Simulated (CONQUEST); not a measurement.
## Au under changes of volume

One of the cells (16.855 Å³/atom); the others are scaled copies at fixed shape and fractional positions:

```
CELL_PARAMETERS angstrom
2.87792 0.00000 0.00000
0.00000 2.87792 0.00000
0.00000 0.00000 4.07000
ATOMIC_POSITIONS crystal
Au 0.00000 0.00000 0.00000
Au 0.50000 0.50000 0.50000
```

| Quantity | Value |
| --- | --- |
| Program | CONQUEST 1.3 |
| Functional | PBE |
| Potentials or basis | PseudoDojo NC PBE, SZP, grid of 32 × 32 × 40 points |
| k mesh | 9 × 9 × 7 |
| Occupations | fermi-dirac, width 0.05 eV |
| Spin | no spin polarisation |

```tsv
volume (Å³/atom)	energy over the lowest point (meV/atom)	pressure (GPa)
15.843	?	?
16.181	129.17	25.0
16.518	81.90	20.0
16.855	44.78	14.9
17.192	18.58	10.5
17.529	0.00	7.2
```

What does the run at 15.843 Å³/atom give?

Energy over the lowest point 188.74 meV/atom; pressure 31.4 GPa.

Worked out: A Birch-Murnaghan fit of order 3 (a polynomial in V^(-2/3)) to the other rows has no minimum within the range. It gives 189.50 meV/atom at 15.843 Å³/atom, against the run's 188.74, and -dE/dV = 31.8 GPa, against 31.4.

Energies are extrapolated to zero smearing.

Caveats: the atomic basis is small; the basis of atomic orbitals isn't converged, which shifts pressures, moduli and gaps; the run breaks the cell's symmetry a little.

Time and hardware: 6 timed runs behind this (PBE equation of state) needed 29 to 47 s of wall time each (median 39 s), on one thread of Intel Xeon Platinum 8559C (Emerald Rapids). Launch command: `Conquest`. The hosts were shared with other jobs.
